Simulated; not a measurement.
# Calculated quadrupolar parameters for CaAl2Si2H4O10

The cell is a Materials Project structure (computed, not necessarily an observed phase), taken as it stands.

```cif
data_CaAl2Si2H4O10
_symmetry_space_group_name_H-M 'Cmcm'
_symmetry_Int_Tables_number 63
_cell_length_a 5.8993
_cell_length_b 8.9013
_cell_length_c 13.2660
_cell_angle_alpha 90.000
_cell_angle_beta 90.000
_cell_angle_gamma 90.000
loop_
_atom_site_label
_atom_site_type_symbol
_atom_site_symmetry_multiplicity
_atom_site_Wyckoff_symbol
_atom_site_fract_x
_atom_site_fract_y
_atom_site_fract_z
Ca Ca 4 c 0.5000 0.8358 0.2500
Al Al 8 d 0.2500 0.7500 0.5000
Si Si 8 f 0.5000 0.4820 0.3674
H11 H 8 f 0.5000 0.1626 0.3121
H15 H 8 f 0.5000 0.0350 0.4366
O19 O 4 c 0.5000 0.5489 0.2500
O21 O 16 h 0.2291 0.8815 0.3848
O29 O 8 f 0.5000 0.6395 0.4348
O33 O 8 f 0.5000 0.1434 0.4479
O37 O 4 c 0.5000 0.1020 0.2500
```

One atom of each set is listed; the run and its k-mesh use a cell of 38 atoms with edges of 5.34, 5.34, 13.27 Å.

Level of theory: DFT, r2SCAN, plane waves and PAW, scalar-relativistic, 500 eV cutoff, Γ-centred 5×5×2 k-points, Fermi–Dirac smearing 0.02 eV.

V_zz is the principal component of the electric field gradient with the largest magnitude, η = (V_xx − V_yy)/V_zz and C_Q = eQV_zz/h.

⁴³Ca: I = 7/2, Q = -40.80 mb; Al-27: I = 5/2, Q = 146.6 mb; 2H: I = 1, Q = 2.858 mb; ¹⁷O: I = 5/2, Q = -25.58 mb. Quadrupole moments are those of Pyykkö's year-2017 table.

Problem. Which values are expected at the nuclei?

Solution. 

```json
{"site": "Ca", "atoms": "2", "first shell": "6 O at 2.37–2.55 Å", "V_xx, V_yy, V_zz (10²¹ V/m²)": "0.51, 0.71, -1.21", "η": "0.17", "C_Q (MHz)": "1.20"}
{"site": "Al", "atoms": "4", "first shell": "6 O at 1.88–1.97 Å", "V_xx, V_yy, V_zz (10²¹ V/m²)": "-0.61, -1.13, 1.74", "η": "0.30", "C_Q (MHz)": "6.17"}
{"site": "Si", "atoms": "4", "first shell": "4 O at 1.64–1.67 Å", "V_xx, V_yy, V_zz (10²¹ V/m²)": "-0.85, -1.60, 2.45", "η": "0.31", "C_Q (MHz)": "–"}
{"site": "H11", "atoms": "4", "first shell": "1 O at 0.98 Å; also 1 O at 1.81 Å", "V_xx, V_yy, V_zz (10²¹ V/m²)": "-1.48, -1.89, 3.36", "η": "0.12", "C_Q (MHz)": "0.232"}
{"site": "H15", "atoms": "4", "first shell": "1 O at 0.98 Å; also 3 O at 2.21 Å", "V_xx, V_yy, V_zz (10²¹ V/m²)": "-1.82, -1.88, 3.70", "η": "0.02", "C_Q (MHz)": "0.256"}
{"site": "O19", "atoms": "2", "first shell": "2 Si at 1.67 Å, angle 138°; also 1 Ca at 2.55 Å", "V_xx, V_yy, V_zz (10²¹ V/m²)": "-1.52, -6.59, 8.10", "η": "0.63", "C_Q (MHz)": "-5.01"}
{"site": "O21", "atoms": "8", "first shell": "1 Si at 1.64 Å, 1 Al at 1.93 Å, angle 120°; also 1 Ca at 2.43 Å", "V_xx, V_yy, V_zz (10²¹ V/m²)": "-0.92, -4.73, 5.65", "η": "0.67", "C_Q (MHz)": "-3.50"}
{"site": "O29", "atoms": "4", "first shell": "1 Si at 1.66 Å, 2 Al at 1.97 Å; also 1 Ca at 3.01 Å", "V_xx, V_yy, V_zz (10²¹ V/m²)": "0.18, 5.84, -6.02", "η": "0.94", "C_Q (MHz)": "3.72"}
{"site": "O33", "atoms": "4", "first shell": "1 H at 0.98 Å, 2 Al at 1.88 Å; also 1 H at 1.81 Å", "V_xx, V_yy, V_zz (10²¹ V/m²)": "-2.28, -9.36, 11.64", "η": "0.61", "C_Q (MHz)": "-7.20"}
{"site": "O37", "atoms": "2", "first shell": "2 H at 0.98 Å, angle 114°; also 1 Ca at 2.37 Å", "V_xx, V_yy, V_zz (10²¹ V/m²)": "1.48, 12.80, -14.28", "η": "0.79", "C_Q (MHz)": "8.83"}
```

At H11 and H15 V_zz points along its bond to O (within 2°) in each case. At O19 V_zz runs parallel to the line that joins its two neighbours (within 1°). At O33 V_zz points along its shortest bond, to H (within 4°).

Si has no stable isotope with a ground-state quadrupole moment in the table, so no C_Q is given.

At this cell the r2SCAN pressure is -6 GPa, so with r2SCAN the cell would shrink if it were relaxed. The entry's cell may itself be off. The largest force is 0.5 eV/Å, so the atoms aren't at the calculated equilibrium and relaxing them would move these values. With these PAW files V_zz is typically within 2 to 3 % of all-electron values, but misses above 10 % occur on Al. The lattice is static: at room temperature water may turn and average the couplings of its hydrogen. Where η is near 1 the sign of V_zz means little.

Run time: the run behind this (38 atoms in its input) took 1.7 min of wall time on one thread of Intel Xeon 6975P-C (Granite Rapids). Command: `dft run input.yaml --threads 1 --pin off --max-ram 2560MiB --backend cpu --events-out ev --progress --plain --runs-dir out`. The host was shared with other jobs. The program was a development build.
